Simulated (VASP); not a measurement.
FeI2:

```xyz
3
Lattice="4.0400 0.0000 0.0000 -2.0200 3.4987 0.0000 0.0000 0.0000 6.7500" Properties=species:S:1:pos:R:3 pbc="T T T"
I     2.0200    1.1662    5.0625
I     0.0000    2.3325    1.6875
Fe    0.0000    0.0000    0.0000
```

```yaml
Program: VASP 6.6.1
Task: relaxation of cell and atoms
Functional: rev-vdW-DF2
Potentials_or_basis: VASP PAW PBE potentials, release 64 (I, Fe)
Cutoff: 600 eV
k_mesh: 8 × 8 × 4
Occupations: fermi-dirac, width 0.05 eV
Spin: collinear spin, ferromagnetic start
Starting_moments: "[0.0, 0.0, 3.0] μB"
```

At the start: pressure -2.5 GPa; volume 31.80 Å³/atom.

Q: How do energy, volume and symmetry change on relaxing?

A: Over 12 steps the energy falls by 21.6 meV/atom and the volume is 30.43 Å³/atom (-4.3 %); space group P-3m1 (No. 164, to 0.05 Å); moment 4.00 μB per cell.

The path:
```csv
step,energy change (eV),largest force (eV/Å),pressure (GPa),volume (Å³)
1,0.0000,0.5281,-2.46,95.41
2,-0.0601,0.0220,0.48,88.83
3,-0.0611,0.0843,0.10,89.52
4,-0.0619,0.0710,0.10,89.72
5,-0.0637,0.0314,0.05,90.33
6,-0.0642,0.0436,0.02,91.55
7,-0.0644,0.0205,0.03,91.15
8,-0.0647,0.0121,-0.09,91.45
9,-0.0647,0.0080,-0.07,91.41
10,-0.0648,0.0075,0.07,91.13
11,-0.0648,0.0019,0.02,91.23
12,-0.0648,0.0008,0.00,91.28
```

Final structure:
```
I Fe
1.0
     3.96332    0.00000    0.00000
    -1.98166    3.43233    0.00000
     0.00000    0.00000    6.70973
I Fe
2 1
Direct
  0.66667 0.33333 0.75852
  0.33333 0.66667 0.24148
  0.00000 0.00000 0.00000
```

Caveat: the PAW data sets were made with another functional, which shifts forces and pressure a little.

The rev-vdW-DF2 cell relaxation behind this (3 atoms in its input) needed 18 min of wall time on one MPI rank of Intel Xeon 6975P-C (Granite Rapids). The command was `mpirun -np 1 vasp_std > vasp.out`. The host was shared with other jobs.
